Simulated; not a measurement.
## Hf3Ge under changes of volume

One of the cells (20.337 Å³/atom); the others are scaled copies at fixed shape and fractional positions:

```xyz
4
Lattice="-2.0940 2.0940 4.6381 2.0940 -2.0940 4.6381 2.0940 2.0940 -4.6381" Properties=species:S:1:pos:R:3 pbc="T T T"
Hf    0.0000    0.0000    4.6381
Hf    2.0940    0.0000    2.3190
Hf    0.0000    2.0940    2.3190
Ge    0.0000    0.0000    0.0000
```

The cell comes from a database or a generator and needn't be the stable form of this composition.

* Program: an electronic-structure code
* Functional: PBEsol
* Potentials or basis: all-electron LAPW, scalar-relativistic
* Cutoff: 246 eV (chosen from the basis error)
* Basis error allowed: 0.001 eV/atom
* k mesh: 9 × 9 × 9
* Occupations: fermi-dirac, width 0.05 eV
* Spin: no spin polarisation

```csv
volume (Å³/atom),energy over the lowest point (meV/atom),pressure (GPa)
19.116,3.34,2.7
19.523,0.00,0.0
19.930,3.14,-2.4
20.337,12.12,-4.6
20.743,?,?
21.150,45.38,-8.4
21.557,68.72,-10.0
```

Task: What does the run at 20.743 Å³/atom give?

Result: Energy over the lowest point 26.36 meV/atom; pressure -6.6 GPa.

Worked out: A Birch-Murnaghan fit of order 3 (a polynomial in V^(-2/3)) to the other rows has its minimum at 19.52 Å³/atom with B0 = V·E''(V) = 122 GPa and B' = 3.9 at fixed shape and positions, which overstates the stiffness. It gives 26.35 meV/atom at 20.743 Å³/atom, against the run's 26.36, and -dE/dV = -6.6 GPa, against -6.6.

Energies are extrapolated to zero smearing.

The runs don't all hold the same shells in valence.

Cost: 7 timed runs behind this (PBEsol single point; inputs of 4 atoms) needed 64 to 74 s of wall time each (median 66 s), on 2 threads of Arm Neoverse V2. Launch command: `dft run input.yaml --threads 2 --pin off --max-ram 8192MiB --backend cpu --events-out ev --progress --plain --runs-dir out`. The hosts were shared with other jobs. The program was a development build.
